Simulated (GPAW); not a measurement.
## HfTe2 in GPAW: convergence with bands over the usual count

Crystal: HfTe2.

```
Hf Te
1.0
     3.99240    0.00000    0.00000
    -1.99620    3.45752    0.00000
     0.00000    0.00000    7.03236
Hf Te
1 2
Direct
  0.00000 0.00000 0.00000
  0.66667 0.33333 0.75270
  0.33333 0.66667 0.24730
```

The cell is a database's computed one.

| Item | Value |
| --- | --- |
| Program | GPAW 26.7.0 |
| Task | convergence study |
| Functional | PBE |
| Potentials or basis | GPAW PAW data sets (gpaw-data 1.2.1) |
| Cutoff | 600 eV |
| Basis | pw |
| k mesh | 6 × 6 × 3 |
| Occupations | fermi-dirac, width 0.05 eV |
| Spin | no spin polarisation |

These are the settings of the first run; the series varies bands over the usual count, with any setting tied to it.

Hardware: 1 thread of Arm Neoverse V1, on a shared host.

| bands over the usual count | energy less the tightest run, at zero smearing (meV/atom) | SCF cycles | CPU time (s) | peak memory (GiB) |
| --- | --- | --- | --- | --- |
| 0.72 | 0.00 | 10 | 18 | 0.18 |
| 0.8 | 0.00 | 10 | 20 | 0.19 |
| 0.9 | 0.00 | 10 | 23 | 0.19 |
| 1 | 0.00 | 10 | 25 | 0.19 |
| 1.3 | 0.00 | 10 | 33 | 0.2 |
| 1.7 | 0.00 | 10 | 40 | 0.21 |
| 2.5 | 0.00 | 11 | 65 | 0.23 |

Against the tightest run, the energy stays within 1 meV/atom from 0.72 on. The tightest run that finished is the yardstick and may itself not be fully converged.

 The run has no spin-orbit coupling, so splittings on Hf, Te are missing.
